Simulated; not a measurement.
## What is wrong with this input? (TiO2)

The input below was meant for crystalline TiO2, with r2SCAN, plane waves and PAW.

```yaml
crystal:
  lattice:
    - [2.706034, -2.706655, 0.0]
    - [2.706034, 2.706655, 0.0]
    - [-2.633531, 0.0, 4.796637]
  atoms:
    - { symbol: Ti, position: [0.13411, 0.86589, 0.25] }
    - { symbol: Ti, position: [0.86589, 0.13411, 0.75] }
    - { symbol: O, position: [0.331221, 0.088755, 0.667149] }
    - { symbol: O, position: [0.668779, 0.911245, 0.332851] }
    - { symbol: O, position: [0.911245, 0.668779, 0.832851] }
    - { symbol: O, position: [0.088755, 0.331221, 0.167149] }
basis:
  ecutwfc: 500
kpoints:
  mp_grid: { grid: [8, 8, 6] }
hamiltonian:
  xc: r2scan
scf:
  occupations: { method: fermi_dirac, width: 1.22 }
output:
  forces: true
  stress: true
  eigenvalues: true
```

Command:

```bash
dft run input.yaml --threads 1 --pin off --max-ram 2560MiB --backend cpu --events-out ev --progress --plain --runs-dir out
```

The program printed (HF is the Harris–Foulkes energy, dr2 the density residual in eV):

```text
band count auto-derived: 45 (N_el = 48.0; filled up to band 24; 30 by the electrons, moments and atoms)
Pseudopotential: Ti, paw, valence charge 12, recommended cutoff 500 eV (meta_gga)
Pseudopotential: O, paw, valence charge 6, recommended cutoff 500 eV (meta_gga)
Crystal: 6 atoms, lattice volume = 70.264 Å³
Basis set: ecut = 500 eV, 1741 PW (Γ), exchange–correlation on 120×120×160 points (64 copies of the dense FFT grid, shifted against one another)
Bands: 45, of which v1, the nominal top of the filled ones, is band 24 counted from 1 (23 counted from 0)
Symmetry: 4 space group operations
Space group: C2/c (ITA 15), of the structure as read, at distance tolerance 4.1e-5 Å
k-points: 114 of 384
PAW frozen core: Ti, regenerated for the run's functional (the file was generated under x = pbe(κ = 0.804, μ = 0.2195), c = pbe(β = 0.0667))
PAW frozen core: O, regenerated for the run's functional (the file was generated under x = pbe(κ = 0.804, μ = 0.2195), c = pbe(β = 0.0667))
Initial density: superposition of atomic densities, corrected by the library's trained network
SCF iter   1: HF=-7295.986504 eV  Δρ=3.78e-2  dr2=1.14e0  dr2_τ=1.73e-1
SCF iter   2: HF=-7296.020157 eV  Δρ=1.67e-2  dr2=1.78e-1  dr2_τ=6.14e-2
SCF iter   3: HF=-7295.993381 eV  Δρ=2.12e-3  dr2=1.86e-3  dr2_τ=3.92e-4
SCF iter   4: HF=-7295.993459 eV  Δρ=4.00e-4  dr2=7.46e-5  dr2_τ=1.09e-5
SCF iter   5: HF=-7295.993441 eV  Δρ=5.75e-5  dr2=8.50e-7  dr2_τ=3.50e-7
SCF iter   6: F=-7295.993442 eV  HF=-7295.993442 eV  Δρ=1.15e-5  dr2=6.09e-8  dr2_τ=1.02e-8
SCF 1 converged in 6 iterations: F = -7295.993442 eV  dr2 = 6.09e-8
SCF converged after 6 iterations
Free energy (F): -7295.993442 eV
E sigma→0 (E₀):  -7291.124867 eV
Entropy (-TS):   -9.737150 eV (-1622.858 meV/atom)
Fermi energy:    8.295483 eV
--- Forces (eV/Å), atoms counted from 1 ---
  atom   1  Ti     0.00000000     0.34109861     0.00000000
  atom   2  Ti     0.00000000    -0.34109861     0.00000000
  atom   3  O     -0.12807246     0.12672131     0.29686718
  atom   4  O      0.12807246    -0.12672131    -0.29686718
  atom   5  O      0.12807246     0.12672131    -0.29686718
  atom   6  O     -0.12807246    -0.12672131     0.29686718
--- Stress (GPa, compression-positive) ---
       10.059247       0.000000       0.847929
        0.000000       9.941760       0.000000
        0.847927       0.000000      10.180415
  P = ⅓ Tr σ = 10.0605 GPa (100.605 kbar)
```

Task: The run converged, but its numbers aren't those of the intended crystal and state. Why?

Result: The fault is a smearing wider than the gap allows. The width is not small against the gap, so it moves electrons across it. The cure is a narrow smearing or fixed occupations.

Fix:

```diff
 scf:
-  occupations: { method: fermi_dirac, width: 1.22 }
+  occupations: { method: gaussian, width: 0.02 }
```

With the mended input the run converges and gives a pressure of -6.36 GPa, a largest force of 0.228 eV/Å. The faulty run's energy lay 248 meV per atom higher.

The mended run took 44 s on 1 thread of Arm Neoverse V1, with other jobs on the host, peak memory 0.63 GiB.